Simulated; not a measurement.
**Settings compared: TiFeO$_{3}$**

Launch command:

```bash
dft run input.yaml --threads 1 --pin off --max-ram 2560MiB --backend cpu --events-out ev --progress --plain --runs-dir out
```

Input:

```yaml
crystal:
  lattice:
    - [2.54675127, 1.47036958, 4.70198728]
    - [-2.54675127, 1.47036958, 4.70198728]
    - [0.0, -2.94073917, 4.70198728]
  atoms:
    - { symbol: Fe, position: [0.35543, 0.35543, 0.35543] }
    - { symbol: Fe, position: [0.64457, 0.64457, 0.64457] }
    - { symbol: Ti, position: [0.14643, 0.14643, 0.14643] }
    - { symbol: Ti, position: [0.85357, 0.85357, 0.85357] }
    - { symbol: O, position: [0.56215, 0.95132, 0.22147] }
    - { symbol: O, position: [0.22147, 0.56215, 0.95132] }
    - { symbol: O, position: [0.95132, 0.22147, 0.56215] }
    - { symbol: O, position: [0.43785, 0.04868, 0.77853] }
    - { symbol: O, position: [0.77853, 0.43785, 0.04868] }
    - { symbol: O, position: [0.04868, 0.77853, 0.43785] }
  symmetry: { tolerance: 0.0003 }
kpoints:
  mp_grid: { grid: [4, 4, 4], shift: [0, 0, 0] }
magnetization:
  spin_polarized: false
scf:
  occupations: { method: fermi_dirac, width: 0.0321 }
hamiltonian:
  pseudopotentials: { kind: paw }
  xc: r2scan
basis:
  ecutwfc: 500
output:
  forces: true
  stress: true
  eigenvalues: true
  write_density: true
  write_potential: true
  elf: true
  volumetric_format: npy
```

Origin of the cell: a database entry, scaled a little.

Output of this run (shortened):

```
Warning: crystal.lattice misses the space group found at crystal.symmetry.tolerance 3.0e-4 in a digit that the deck types, which is why this is a warning: making the lattice exact moves one o […]
Pseudopotentials: kind: paw
Pseudopotential: Fe, paw, valence charge 16, recommended cutoff 500 eV (meta_gga), Fe.paw
Pseudopotential: Ti, paw, valence charge 12, recommended cutoff 500 eV (meta_gga), Ti.paw
Pseudopotential: O, paw, valence charge 6, recommended cutoff 500 eV (meta_gga), O.paw
Functional definition: r2SCAN
  exchange = r2scan_x(k0 = k0, k1 = k1, a1 = a1)
  correlation = r2scan_c
Crystal: 10 atoms, lattice volume = 105.644 Å³
Basis set: ecut = 500 eV, 2669 PW (Γ), exchange–correlation on 180×180×180 points (64 copies of the dense FFT grid, shifted against one another)
Bands: 56, of which v1, the nominal top of the filled ones, is band 46 counted from 1 (45 counted from 0)
[… 12 lines left out …]
Initial density: superposition of atomic densities (neutral atoms: chi_scale 0, normalization atom), corrected by the library's trained network
Functional: x = r2scan, c = r2scan; τ floored in thin density (d = 2e-4 eV/Å³)
SCF iter   1: F=—  HF=-17397.956675 eV  Δρ=3.94e-2  dr2=1.53e0  dr2_τ=7.09e-1  defer=1
SCF iter   2: F=—  HF=-17398.158649 eV  Δρ=1.78e-2  dr2=1.50e-1  dr2_τ=5.00e-2  defer=31
SCF iter   3: F=—  HF=-17398.174994 eV  Δρ=1.11e-2  dr2=5.03e-2  dr2_τ=3.47e-3  defer=31
SCF iter   4: F=—  HF=-17398.190505 eV  Δρ=7.35e-3  dr2=4.22e-2  dr2_τ=1.59e-3  defer=33
SCF iter   5: F=—  HF=-17398.187256 eV  Δρ=1.98e-3  dr2=4.70e-3  dr2_τ=1.43e-4  defer=33
SCF iter   6: F=—  HF=-17398.186962 eV  Δρ=4.46e-4  dr2=2.09e-4  dr2_τ=1.30e-5  defer=33
SCF iter   7: F=—  HF=-17398.186968 eV  Δρ=1.43e-4  dr2=1.50e-5  dr2_τ=7.39e-7  defer=33
SCF iter   8: F=—  HF=-17398.187128 eV  Δρ=3.48e-5  dr2=8.81e-7  dr2_τ=2.09e-8  defer=33
SCF iter   9: F=—  HF=-17398.187128 eV  Δρ=2.09e-5  dr2=3.28e-7  dr2_τ=1.17e-8  defer=33
SCF iter  10: F=-17398.187128 eV  HF=-17398.187128 eV  Δρ=6.30e-6  dr2=1.92e-8  dr2_τ=8.74e-10
SCF 1 converged in 10 iterations: F = -17398.187128 eV  dr2 = 1.92e-8
SCF converged after 10 iterations
Free energy (F): -17398.187128 eV
Harris-Foulkes:  -17398.187128 eV  (|F-HF|=8.11e-9)
Internal energy: -17398.187128 eV  (E = F + TS)
E sigma→0 (E₀):  -17398.187128 eV
Entropy (-TS):   -0.000000 eV (-0.000 meV/atom)
Fermi energy:    11.534805 eV
--- Per-component energies (eV) ---
  E_band       = -1078.301600
  E_kinetic    = 2286.918342
  E_local      = -8878.110496  (includes V_loc(G=0)·N_el)
  E_nonlocal   = 747.060098
  E_hartree    = 3564.188292
  E_xc         = -848.620069
  E_vxc        = -1227.925287  (∫ρ·V_xc dr)
  E_paw        = -5828.081173  (= ΣΔE_a)
  E_vpaw       = -1216.262150  (= ΣTr[D̂ρ^β])
  E_aug_tail   = 0.006725  (compensation charges beyond the density's cutoff)
  E_vtau       = 81.638943  (kinetic-family band-sum trace: ∫τ·v_τ [+ j·A + Jᵃ·Aᵃ] dr)
  E_ewald      = -8440.271336
  E_core_change = -1.277510  (= ΣΔE_core)
  E_smearing   = -0.000000  (= −TS)
  Σ components = -17398.187128   (vs F -17398.187128, Δ=0.00e0)
--- Forces (eV/Å), atoms counted from 1 ---
  atom   1  Fe    -0.000000     0.000000    -1.534525
[… 4 lines left out …]
  atom   6  O      0.842054     0.401219     1.007255
  atom   7  O     -0.768493     0.528631     1.007255
  atom   8  O      0.073561     0.929850    -1.007255
  atom   9  O     -0.842054    -0.401219    -1.007255
  atom  10  O      0.768493    -0.528631    -1.007255
  max |Σ_I F_I| component: 2.22e-16 eV/Å
--- Stress (GPa, compression-positive) ---
      -11.029903       0.000200       0.000000
       -0.000200     -11.029903       0.000000
       -0.000000       0.000000     -15.804574
  P = ⅓ Tr σ = -12.6215 GPa (-126.215 kbar)
```

The same input was run again with these changes:

1. `basis.ecutrho_ratio` default → 4
2. `accuracy` default → medium; `scf.occupations.method` fermi_dirac → methfessel_paxton; `scf.occupations.width` 0.0321 → 0.15
3. `scf.convergence.dr2_threshold` default → 1.0e-05; `kpoints.mp_grid.grid` [4, 4, 4] → [1, 1, 1]
4. `scf.max_iter` default → 1

```
 run                end  SCF iterations  P (GPa)  max force component (eV/Å)  moment (μB)  ΔE(σ→0) (meV/atom)
base          converged              10   -12.62                       1.535            –                   0
   1          converged              10   -12.62                       1.535            –                0.00
   2          converged              10   -12.62                       1.535            –                0.00
   3          converged               8   -11.70                       1.764            –               50.90
   4  SCF not converged               1        –                           –            –                   –
```

Energies are compared only where functional, datasets, charge and starting cell are the same.

Not properties of the system: run 3 (too coarse or loose: `scf.convergence.dr2_threshold` = 1.0e-05, `kpoints.mp_grid.grid` = [1, 1, 1]).

Run 3: the SCF threshold is loose for forces.

The base run took 20 s on 1 thread of Arm Neoverse V1, with other jobs on the host, peak memory 0.81 GiB, from the program's own first density.
